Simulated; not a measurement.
A plane-wave DFT run (scalar-relativistic PAW potentials unless the input names others): input and command.

```yaml
crystal:
  lattice:
    - [1.9711863914, 1.1380649937, 7.4484572136]
    - [-1.9711863914, 1.1380649937, 7.4484572136]
    - [0.0, -2.2761299874, 7.4484572136]
  atoms:
    - { symbol: Ba, position: [0.2665948557, 0.2665948557, 0.2665948557] }
    - { symbol: Ba, position: [0.7334051443, 0.7334051443, 0.7334051443] }
    - { symbol: "N", position: [0.0, 0.0, 0.0] }
basis:
  ecutwfc: "30 meV"
kpoints:
  mp_grid: { grid: [12, 12, 12] }
hamiltonian:
  xc: r2scan
scf:
  occupations: { method: gaussian, width: 0.1 }
  max_iter: 60
output:
  forces: true
  eigenvalues: true
  stress: true
```

```bash
dft run input.yaml --threads 1 --pin off --max-ram 2560MiB --backend cpu --events-out ev --progress --plain --runs-dir out
```

Task: Will this input run?

Result: The program refuses it, because of a cutoff in the wrong unit (basis.ecutwfc: 500 → "30 meV"). With the sound run's settings it is accepted.

Abridged log:
```
Error: inconsistent input (basis.ecutwfc, kpoints): the smallest per-k basis holds n_pw = 0 plane waves (k-point 1, counted from 0 among those solved) but the deck needs at least 14 band(s) per channel, and no run solves more bands than the smallest per-k basis has plane waves; raise basis.ecutwfc until the smallest per-k basis, which caps the automatic band count, holds at least 14 plane waves
```